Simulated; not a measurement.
ScS: Grüneisen parameters and expansion

These are results of an electronic-structure code, DFT PBE, scalar-relativistic, plane waves, PAW, not measurements. Settings: 420 eV plane-wave cutoff, Γ-centred 16×16×16 mesh, Fermi-Dirac smearing of 0.15 eV. No spin polarisation. Phonons by linear response, acoustic sum rule imposed.

The cell, relaxed at this level:
```yaml
crystal:
  lattice:
    - [0.00000, 2.61091, 2.61091]
    - [2.61091, 0.00000, 2.61091]
    - [2.61091, 2.61091, 0.00000]
  atoms:
    - { symbol: Sc, position: [0.50000, 0.50000, 0.50000] }
    - { symbol: S, position: [0.00000, 0.00000, 0.00000] }
```

In a metal, frequencies depend on the k mesh and the smearing, soft modes most. Spin polarisation was left out, and a magnetic state may lie lower. A semilocal functional can close a gap that the real compound has.

Phonons on a 4×4×4 q mesh at 0.98, 1 and 1.02 times the equilibrium volume give γ = −d ln ν/d ln V, modes matched by rank. The cell has V = 35.60 Å³ with 2 atoms and B = 98 GPa. Points of the mesh (fractions of the reciprocal vectors) with their weights out of 64; the acoustic modes at Γ are left out:

```csv
q,weight,ν (cm⁻¹),γ,degeneracy
0.00 0.00 0.00,1,298,2.14,3
0.00 0.00 0.25,8,118,2.04,2
0.00 0.00 0.25,8,150,1.74,1
0.00 0.00 0.25,8,291,2.01,2
0.00 0.00 0.25,8,298,1.96,1
0.00 0.00 -0.50,4,94,6.63,1
0.00 0.00 -0.50,4,174,2.36,2
0.00 0.00 -0.50,4,266,1.76,2
0.00 0.00 -0.50,4,306,1.55,1
0.00 0.25 0.25,6,89,0.32,2
0.00 0.25 0.25,6,163,2.78,1
0.00 0.25 0.25,6,281,1.71,1
0.00 0.25 0.25,6,301,2.19,2
0.00 0.25 -0.50,24,113,2.31,1
0.00 0.25 -0.50,24,138,1.72,1
0.00 0.25 -0.50,24,144,1.92,1
0.00 0.25 -0.50,24,291,2.02,1
0.00 0.25 -0.50,24,293,2.04,1
0.00 0.25 -0.50,24,305,1.89,1
0.00 0.25 -0.25,12,116,0.40,1
0.00 0.25 -0.25,12,140,3.35,1
0.00 0.25 -0.25,12,166,2.55,1
0.00 0.25 -0.25,12,268,1.76,1
0.00 0.25 -0.25,12,292,1.61,1
0.00 0.25 -0.25,12,302,2.22,1
0.00 -0.50 -0.50,3,110,0.61,2
0.00 -0.50 -0.50,3,113,1.13,1
0.00 -0.50 -0.50,3,301,2.19,2
0.00 -0.50 -0.50,3,316,2.11,1
0.25 -0.50 -0.25,6,121,0.71,2
0.25 -0.50 -0.25,6,139,3.26,1
0.25 -0.50 -0.25,6,277,1.70,1
0.25 -0.50 -0.25,6,307,2.18,2
```

Question: Work out the volume expansion coefficient at 50, 100, 300 and 800 K in Grüneisen's theory.

Answer: Each mode holds c = k_B x² eˣ/(eˣ − 1)², x = hcν/k_BT (k_B = 0.695 cm⁻¹/K). Weighted over the mesh, C_V = Σ c, γ̄ = Σ cγ/C_V and α_V = γ̄ C_V/(BV):
| T (K) | C_V (k_B a cell) | γ̄ | α_V (10⁻⁶/K) |
| --- | --- | --- | --- |
| 50 | 1.10 | 1.85 | 8.0 |
| 100 | 3.02 | 1.92 | 22.9 |
| 300 | 5.41 | 1.95 | 41.5 |
| 800 | 5.87 | 1.95 | 45.1 |

The classical limit of C_V is 3n = 6 k_B, less the 3/64 k_B of the three modes left out, which leaves C_V and α_V about 0.8 % low even at high temperature. All γ are positive, so the crystal expands at every temperature. For a cubic crystal the linear coefficient is a third of α_V. A mesh this coarse misses long acoustic waves, so the low-temperature rows are rough; B and γ are held at their static values, and the electrons' part is left out.

Question: The zero-point energy of the cell, summed on a denser interpolated mesh, is 81.808, 78.668 and 75.612 meV at the three volumes. How far does it expand the lattice at 0 K?

Answer: P_zp = −dE_zp/dV = 6.196 meV / (1.424 Å³) × 0.16022 GPa Å³/meV = 0.697 GPa, so ΔV/V = P_zp/B = 0.71 %. This share is taken off a measured low-temperature volume before it is compared with a static calculation.

Wall times, where recorded: PBE single point (2 runs, 2 atoms), 2.3 to 2.7 s each; PBE cell relaxation (2 atoms), 8.8 s; PBE phonon run (3 runs), 15 min each. They ran on 2 threads (processor not recorded). The times give a sense of scale, and aren't a controlled comparison. The program was a development build.
